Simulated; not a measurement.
# LaTe (Fm-3m): settings compared, part 2 of 2

Earlier steps stand in the parts before.

**3. Single point, PBE**

Input file input.yaml:

```yaml
crystal:
  lattice:
    - [0.0, 3.218, 3.218]
    - [3.218, 0.0, 3.218]
    - [3.218, 3.218, 0.0]
  atoms:
    - { symbol: La, position: [0.0, 0.0, 0.0] }
    - { symbol: Te, position: [0.5, 0.5, 0.5] }
kpoints:
  mp_grid: { grid: [3, 3, 3] }
scf:
  occupations: { method: fermi_dirac, width: 0.02 }
hamiltonian:
  xc: pbe
  pseudopotentials: { kind: all_electron, lapw: { basis_error: 0.002 } }
output:
  forces: true
  stress: true
  eigenvalues: true
```

Potentials or basis: all-electron LAPW, scalar-relativistic.

Command:

```bash
$ dft run input.yaml --threads 2 --pin off --max-ram 6144MiB --backend cpu --events-out ev --progress --plain --runs-dir out
```

Standard output:

```text
Warning: RAYON_NUM_THREADS=2 ignored (pool sized by the plan → 2); use --threads N
LAPW: plane waves up to 6.277 Å⁻¹, error target 2.0e-3 eV per atom; small_component_spin mean_spin; Te in spheres of 1.623 Å, 24 of its electrons in bands, Dirac shells []; La in spheres of 1.595 Å, 29 of its electrons in bands, Dirac shells [] (how accurate: hamiltonian.pseudopotentials.lapw.basis_error, Limitations)
Engine: dft, x86_64-unknown-linux-gnu
Pseudopotentials: kind: all_electron
Pseudopotential: La, LAPW, valence charge 29, lapw/all_electron/scalar/gaussian/La, Koelling and Harmon's equation, gaussian nucleus
Pseudopotential: Te, LAPW, valence charge 24, lapw/all_electron/scalar/gaussian/Te, Koelling and Harmon's equation, gaussian nucleus
Functional definition: PBE
  parameter kappa = 0.804
  parameter beta = 0.06672455060314922
  exchange = pbe_x(kappa = kappa, mu = beta*pi^2/3)
  correlation = pbe_c(beta = beta)
Crystal: 2 atoms, lattice volume = 66.648 Å³
Basis set: ecut = 150.116237209288 eV, 283 PW (Γ), exchange–correlation at level 2
Bands: 32, of which v1, the nominal top of the filled ones, is band 27 counted from 1 (26 counted from 0)
Symmetry: 48 space group operations
Space group: Fm-3m (ITA 225), of the structure as read, at distance tolerance 4.1e-5 Å
k-points: 4 of 27
Non-local potential: La, projectors of the file, none
Non-local potential: Te, projectors of the file, none
Initial density: superposition of atomic densities (chi_scale 0.1, normalization cell, long waves kept (reshape's long-wave potential 0.00 eV rms))
Initial wavefunctions: plane waves of lowest kinetic energy (no species holds an atomic orbital)
Functional: x = pbe(κ = 0.804, μ = 0.2195149727645171), c = pbe(β = 0.06672455060314922)
iter 1 solved again at ethr=1.85e-4 eV; its pass at ethr=1.00e-1 eV (dr2=9.78e-2 eV) is discarded
SCF iter   1: F=—  HF=-415995.679996 eV  |F-HF|=—  |Δ(HF+E_count)|=         —  Δρ=8.83e-3  dr2=9.78e-2  ethr=1.85e-4  ⟨swp⟩=3.0  Hψ=833  notcnv=0
preconditioner: auto → none  [insulator: Δε(μ)=0.135 eV  Ē_g=11.048 eV  σ=0.020 eV  W_gap=0.62  n_scr=14 (ndim 8)  ℏωp=17.6 eV  f_vac=0.000  D(μ)=10.48/eV (n_scr^D=168)  ε∞_Penn≈3.5]
SCF iter   2: F=—  HF=-415995.654799 eV  |F-HF|=—  |Δ(HF+E_count)|=   2.52e-2  Δρ=4.72e-3  dr2=3.42e-2  ethr=1.85e-4  ⟨swp⟩=3.2  Hψ=454  notcnv=0
iter 3 solved again at ethr=5.54e-6 eV; its pass at ethr=6.45e-5 eV (dr2=2.94e-3 eV) is discarded
SCF iter   3: F=—  HF=-415995.653263 eV  |F-HF|=—  |Δ(HF+E_count)|=   1.54e-3  Δρ=1.71e-3  dr2=2.94e-3  ethr=5.54e-6  ⟨swp⟩=2.0  Hψ=707  notcnv=0
SCF iter   4: F=—  HF=-415995.651812 eV  |F-HF|=—  |Δ(HF+E_count)|=   1.45e-3  Δρ=5.00e-4  dr2=2.86e-4  ethr=5.54e-6  ⟨swp⟩=3.0  Hψ=446  notcnv=0
SCF iter   5: F=—  HF=-415995.652010 eV  |F-HF|=—  |Δ(HF+E_count)|=   1.97e-4  Δρ=5.60e-5  dr2=1.19e-6  ethr=5.40e-7  ⟨swp⟩=3.0  Hψ=424  notcnv=0
SCF iter   6: F=—  HF=-415995.652005 eV  |F-HF|=—  |Δ(HF+E_count)|=   4.15e-6  Δρ=1.88e-5  dr2=1.43e-7  ethr=2.25e-9  ⟨swp⟩=3.0  Hψ=452  notcnv=0
SCF iter   7: F=-415995.652006 eV  HF=-415995.652006 eV  |F-HF|=8.67e-9  |Δ(HF+E_count)|=   5.60e-7  Δρ=2.85e-6  dr2=3.07e-9  ethr=2.71e-10  ⟨swp⟩=3.0  Hψ=443  notcnv=0
SCF 1 converged in 7 iterations: F = -415995.652006 eV  dr2 = 3.07e-9
SCF converged after 7 iterations
Free energy (F): -415995.652006 eV
Harris-Foulkes:  -415995.652006 eV  (|F-HF|=8.67e-9)
Internal energy: -415995.640225 eV  (E = F + TS)
E sigma→0 (E₀):  -415995.646116 eV
Entropy (-TS):   -0.011781 eV (-5.890 meV/atom)
Fermi energy:    14.477029 eV
--- Per-component energies (eV) ---
  E_band       = -3474.211516
  E_kinetic    = 442087.594031
  E_xc         = -10343.793429
  E_electrostatic = -847739.440827  (all electrons and nuclei)
  E_smearing   = -0.011781  (= −TS)
  E_closure    = 0.000000  (closes the sum)
  E_atoms      = -415984.592208  (free atoms, spherical and without spin; not in F)
  Σ components = -415995.652006   (vs F -415995.652006, Δ=0.00e0)
  Basis errors (estimates in eV, not in F): energy 7.0e-4 per atom: plane waves 6.6e-4 (3.6e-4 summed), levels above the bands 6.7e-28, relativity 5.6e-8, radial functions 3.9e-5, core shells 2.4e-11; eigenvalues (radial functions only) 1.8e-6; not estimated: angular momenta, meshes, grids; target (lapw.basis_error) 2.0e-3; muffin-tin radii Te 1.623 Å, La 1.595 Å
--- Forces (eV/Å), atoms counted from 1 ---
  atom   1  La    -0.00000000     0.00000000     0.00000000
  atom   2  Te     0.00000000    -0.00000000    -0.00000000
  max |Σ_I F_I| component: 9.04e-31 eV/Å
--- Stress (GPa, compression-positive) ---
        1.789834       0.000000       0.000000
        0.000000       1.789834       0.000000
        0.000000       0.000000       1.789834
  P = ⅓ Tr σ = 1.7898 GPa (17.898 kbar)
--- Band table (eV) ---
  k-point 0: bands = ["-245.8176", "-179.4091", "-179.4091", "-179.4091", "-145.7752", "-95.8159", "-95.8159", "-95.8159", "-83.4162", "-83.4162", "-83.4162", "-83.4119", "-83.4119", "-23.1748", "-23.1748", "-23.1517", "-23.1517", "-23.1517", "-19.1684", "-2.8387", "-2.8387", "-2.8387", "1.9310", "11.9409", "11.9409", "11.9409", "14.2512", "14.2512", "14.2512", "14.9122", "14.9122", "15.3140"]
  k-point 1: bands = ["-245.8176", "-179.4091", "-179.4091", "-179.4091", "-145.7752", "-95.8159", "-95.8159", "-95.8159", "-83.4162", "-83.4162", "-83.4162", "-83.4119", "-83.4119", "-23.1750", "-23.1750", "-23.1515", "-23.1513", "-23.1513", "-19.1514", "-3.2094", "-2.8472", "-2.8472", "2.7466", "9.5717", "10.6351", "10.6351", "14.6503", "15.1871", "15.1871", "15.5962", "15.5962", "15.6889"]
  k-point 2: bands = ["-245.8176", "-179.4091", "-179.4091", "-179.4091", "-145.7752", "-95.8159", "-95.8159", "-95.8159", "-83.4162", "-83.4162", "-83.4162", "-83.4119", "-83.4119", "-23.1768", "-23.1745", "-23.1519", "-23.1510", "-23.1510", "-19.1431", "-3.0958", "-2.9257", "-2.9257", "2.4063", "9.9937", "11.5099", "11.5099", "12.9375", "15.3774", "15.4725", "15.5139", "15.5139", "15.6876"]
  k-point 3: bands = ["-245.8176", "-179.4091", "-179.4091", "-179.4091", "-145.7752", "-95.8159", "-95.8159", "-95.8159", "-83.4162", "-83.4162", "-83.4162", "-83.4119", "-83.4119", "-23.1766", "-23.1748", "-23.1515", "-23.1511", "-23.1510", "-19.1375", "-3.1348", "-3.0459", "-2.8921", "2.6770", "9.8580", "10.6691", "10.6877", "14.4873", "15.2785", "15.3639", "15.5245", "15.6110", "15.7194"]
```

Wall time 1.2 s (2 threads of Intel Xeon Platinum 8124M at 3.00GHz (Skylake/Cascade Lake), shared host); peak memory 0.28 GiB.

Results:

* Free energy: -415995.6520 eV
* Pressure: 1.8 GPa
* Band gap on the k mesh: none (metal or under the smearing width)

Levels at points of the mesh, in eV from the Fermi level:
```
           k point  band 22  band 23  band 24  band 25  band 26  band 27  band 28  band 29  band 30  band 31
(0.00, 0.00, 0.00)   -17.32   -12.55    -2.54    -2.54    -2.54    -0.23    -0.23    -0.23     0.44     0.44
```

Caveat: the k mesh is coarse (spacing up to 0.56 Å⁻¹), so the values aren't converged; the k mesh is thin for a metal, which can move the energy by tens of meV per atom.

**4. Single point, PBE**

Input file input.yaml:

```yaml
crystal:
  lattice:
    - [0.0, 3.218, 3.218]
    - [3.218, 0.0, 3.218]
    - [3.218, 3.218, 0.0]
  atoms:
    - { symbol: La, position: [0.0, 0.0, 0.0] }
    - { symbol: Te, position: [0.5, 0.5, 0.5] }
kpoints:
  mp_grid: { grid: [7, 7, 7] }
scf:
  occupations: { method: gaussian, width: 0.012 }
hamiltonian:
  xc: pbe
  pseudopotentials: { kind: all_electron, lapw: { basis_error: 0.001 } }
output:
  forces: true
  stress: true
  eigenvalues: true
```

Command:

```bash
$ dft run input.yaml --threads 2 --pin off --max-ram 6144MiB --backend cpu --events-out ev --progress --plain --runs-dir out
```

Run time: 3.1 s. Hardware: 2 threads of Intel Xeon Platinum 8124M at 3.00GHz (Skylake/Cascade Lake), shared host; peak memory 0.33 GiB.

Results (log left out):

| Item | Value |
| --- | --- |
| Free energy | -415995.7335 eV |
| Pressure | 1.4 GPa |
| Band gap on the k mesh | none (metal or under the smearing width) |

Levels at points of the mesh, in eV from the Fermi level:
```tsv
k point	band 23	band 24	band 25	band 26	band 27	band 28	band 29	band 30	band 31	band 32
(0.00, 0.00, 0.00)	-12.43	-2.42	-2.42	-2.42	-0.10	-0.10	-0.10	0.55	0.55	0.93
```

Spin-orbit coupling is left out, which matters for the levels of La, Te.

**5. Overview**

| task | level | cell | k mesh | cutoff (eV) | smearing | basis error allowed | mesh quality | gap on the mesh (eV) | pressure (GPa) |
| --- | --- | --- | --- | --- | --- | --- | --- | --- | --- |
| relaxation of cell and atoms | PBEsol | relaxed | 7 × 7 × 7 | - | fermi-dirac 0.05 eV | 0.001 eV/atom | not flagged | - | 0.0 |
| single point | PBE | as given | 3 × 3 × 3 | 150 | fermi-dirac 0.02 eV | 0.002 eV/atom | coarse | none | 1.8 |
| single point | PBE | as given | 7 × 7 × 7 | 163 | gaussian 0.012 eV | 0.001 eV/atom | not flagged | none | 1.4 |

Alike in all rows: potentials or basis all-electron LAPW, scalar-relativistic; no spin polarisation.

Caveats: some runs use coarse meshes; the k mesh is thin for a metal, which can move the energy by tens of meV per atom (some runs).

Compare energies only between runs with the same functional and basis.
